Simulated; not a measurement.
# LiO: equation of state with PBE

Crystal: LiO.

```xyz
2
Lattice="2.6716 0.0000 0.0000 0.0000 2.6716 0.0000 0.0000 0.0000 2.1319" Properties=species:S:1:pos:R:3 pbc="T T T"
O     1.3358    1.3358    1.0659
Li    0.0000    0.0000    0.0000
```

The cell comes from a database or a generator and needn't be the stable form of this composition.

```yaml
Program: an electronic-structure code
Task: equation of state
Functional: PBE
Potentials_or_basis: all-electron LAPW, scalar-relativistic
Basis_error_allowed: 0.0005 eV/atom
k_mesh: 10 × 10 × 12
Occupations: fermi-dirac, width 0.05 eV
Spin: no spin polarisation
```

```json
{
  "Equilibrium volume": "7.48 Å³/atom",
  "Bulk modulus at fixed shape and positions": "96 GPa",
  "Pressure derivative of the bulk modulus": "4.2"
}
```

Energy against volume, from the lowest point:
```csv
volume (Å³/atom),energy (meV/atom)
7.152,4.73
7.304,1.32
7.456,0.00
7.608,0.57
7.760,2.82
7.912,6.61
8.065,11.76
```

All runs of the series together: 34 s on 1 thread of AMD EPYC 9R45 96-Core Processor (Zen 5), on a shared host.

Caveat: the cell was scaled at fixed shape and fractional positions, which overstates the stiffness of a crystal with free parameters, most of all of layers and chains.
